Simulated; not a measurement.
PbO (Litharge):

```xyz
4
Lattice="3.9900 0.0000 0.0000 0.0000 3.9900 0.0000 0.0000 0.0000 5.0100" Properties=species:S:1:pos:R:3 pbc="T T T"
Pb    1.9950    0.0000    3.8076
Pb    0.0000    1.9950    1.2024
O     1.9950    1.9950    0.0000
O     0.0000    0.0000    0.0000
```

| Item | Value |
| --- | --- |
| Program | unnamed code |
| Task | relaxation of cell and atoms |
| Functional | BLYP |
| Dispersion | D3(BJ) |
| Potentials or basis | built-in PAW |
| Cutoff | 420 eV (not typed: the program's choice for these potentials) |
| k mesh | 7 × 7 × 6 |
| Occupations | fermi-dirac, width 0.05 eV |
| Spin | no spin polarisation |

At the start: volume 19.94 Å³/atom.

Q: Where does the relaxation end?

A: It ends after 7 steps and the volume is 20.10 Å³/atom (+0.8 %); space group P4/nmm (No. 129, to 0.05 Å).

The path:
| step | energy change (eV) | largest force (eV/Å) | volume (Å³) |
| --- | --- | --- | --- |
| 1 | 0.0000 | 0.2841 | 79.76 |
| 2 | -0.0187 | 0.1077 | 82.09 |
| 3 | -0.0242 | 0.0375 | 81.12 |
| 4 | -0.0260 | 0.0014 | 80.60 |
| 5 | -0.0297 | 0.0018 | 80.60 |
| 6 | -0.0304 | 0.0030 | 80.41 |
| 7 | -0.0300 | 0.0030 | 80.41 |

Final structure:
```cif
data_structure
_symmetry_space_group_name_H-M 'P 1'
_symmetry_Int_Tables_number 1
_cell_length_a 4.0755
_cell_length_b 4.0755
_cell_length_c 4.8411
_cell_angle_alpha 90.000
_cell_angle_beta 90.000
_cell_angle_gamma 90.000
_cell_volume 80.41
loop_
_atom_site_label
_atom_site_type_symbol
_atom_site_fract_x
_atom_site_fract_y
_atom_site_fract_z
_atom_site_occupancy
Pb1 Pb 0.50000 0.00000 0.75521 1
Pb2 Pb 0.00000 0.50000 0.24479 1
O1 O 0.50000 0.50000 0.00000 1
O2 O 0.00000 0.00000 0.00000 1
```

Caveat: the plane-wave basis is chosen anew once the cell has moved, so the energies of steps on either side of that aren't comparable; the pressure holds a Pulay correction of +0.4 GPa for the finite cutoff; the PAW data sets come from PBE, with cores solved anew for the run's functional, which leaves a small shift of forces and pressure.

The BLYP+D3(BJ) cell relaxation behind this (4 atoms in its input) needed 45 s of wall time on 2 threads of Intel Xeon at 2.5 GHz (Skylake/Cascade Lake), with a peak memory of 0.42 GiB. Command: `dft run input.yaml --threads 2 --pin off --max-ram 5632MiB --backend cpu --events-out ev --progress --plain --runs-dir out`. The host was shared, so the time is rough. The program was a development build.
